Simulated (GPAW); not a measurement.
Runs of GPAW 26.7.0 on Al3Pd2. The structure is trigonal, space group P-3m1 (No. 164). Conventional cell: a = 4.212 Å, b = 4.212 Å, c = 5.172 Å, α = 90.00°, β = 90.00°, γ = 120.00°. Pd (site symmetry 3m) is surrounded by 8 Al at 2.52 to 2.65 Å. Al (site symmetry 3m) is surrounded by 5 Pd at 2.52 to 2.65 Å and 3 Al at 2.86 Å. Al (site symmetry -3m) is surrounded by 6 Pd at 2.56 Å. The cell comes from a database or a generator and needn't be the stable form of this composition.

```tsv
task	level	potentials or basis	spin	k mesh	band path	band points	spin axis theta (degrees)	spin axis phi (degrees)	soc after scf	pressure (GPa)	V0 of scaled cells (Å³/atom)	B0 (GPa)	largest force (eV/Å)
band structure	PBEsol	PAW data sets generated in the run's folder for this functional, pw	off	6 × 6 × 4	GMKGALHA,LM,KH	100	-	-	-	-0.5	-	-	0.04
equation of state	LDA	the program's PAW data sets (release 1.2.1) made for this functional, pw	off	6 × 6 × 4	-	-	-	-	-	-	15.43	150	-
band structure	LDA	the program's PAW data sets (release 1.2.1) made for this functional, pw	off	6 × 6 × 4	GMKGALHA,LM,KH	100	-	-	-	-4.1	-	-	0.06
equation of state	PBEsol	PAW data sets generated in the run's folder for this functional, pw	off	7 × 7 × 5	-	-	-	-	-	-	(a)	141	-
band structure	PBEsol	PAW data sets generated in the run's folder for this functional, pw	SOC, no magnetisation	7 × 7 × 5	GMKGALHA,LM,KH	100	90	0	second variation	-0.7	-	-	(b)
```

Alike in all rows: cell as given; cutoff (eV) 600; smearing fermi-dirac 0.05 eV.

Question: Fill in the values left out.

Answer: (a) 15.82; (b) 0.03.

Caveats: the cell was scaled at fixed shape and fractional positions, which overstates the stiffness of a crystal with free parameters, most of all of layers and chains (some runs); spin-orbit coupling was added after a scalar SCF, so levels and gaps hold it while energy, forces, pressure and moments don't (some runs).

Not every run made on this cell is shown here.

Wall time of the runs with 5 atoms in the input: LDA band structure, 4.4 min; PBEsol band structure (2 runs), 4.5 to 5 min each; LDA equation of state, 6.2 min; PBEsol equation of state, 8.3 min. They ran on one thread of Arm Neoverse V1. The times give a sense of scale, and aren't a controlled comparison. The hosts were shared with other jobs, which can slow a run.
